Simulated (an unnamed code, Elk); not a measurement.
Bonding profile in SrHg

```
Sr Hg
1.0
     3.95500    0.00000    0.00000
     0.00000    3.95500    0.00000
     0.00000    0.00000    3.95500
Sr Hg
1 1
Direct
  0.50000 0.50000 0.50000
  0.00000 0.00000 0.00000
```

Atom numbers follow the list: Sr1, Hg2.

The cell is COD entry 1523313, as deposited and not checked against the literature; nothing was relaxed.

No spin–orbit coupling, which matters for the heavy atoms here.

The calculation used DFT, PBE, all-electron APW+lo, Dirac cores, scalar-relativistic bands (Elk 11.2.3 with local patches).

The runs use a Γ-centred 8×8×8 k mesh, Fermi–Dirac smearing of 0.0272 eV, R·Kmax = 8 on the mean sphere radius, lmax = 10, no spin polarisation; local orbitals for empty d or f shells were added to the species files; the unnamed code's LAPW agrees with Elk's plain run of this crystal in finding no gap (where the two part, Elk's levels and gaps are left out).

The line runs from the nucleus of Sr1 to its nearest neighbour, Hg2 or a periodic image of it, 3.425 Å away.

Sphere radii: Sr 2.60, Hg 2.80 bohr.

The ELF can kink where the line crosses a sphere's surface.

Question: Where is the density lowest on the line, and how low?

Answer: 0.096 e/Å³, about 1.57 Å from Sr1, where the ELF is 0.09.

The profile (rows next to the minimum left out):

```
x (Å)  density (e/Å³)   ELF
0.116             396  0.31
0.290            54.2  0.73
0.464            6.42  0.20
0.639            2.78  0.63
0.813            1.38  0.82
0.987           0.607  0.70
2.032           0.193  0.33
2.206           0.329  0.33
2.380           0.645  0.35
2.554            1.49  0.43
2.728            4.02  0.59
2.903            11.5  0.62
3.077            41.1  0.33
3.251             440  0.58
```

Wall-clock times with 2 atoms in the input: unnamed code, 11 s on one thread (processor not recorded). The unnamed code was a development build.
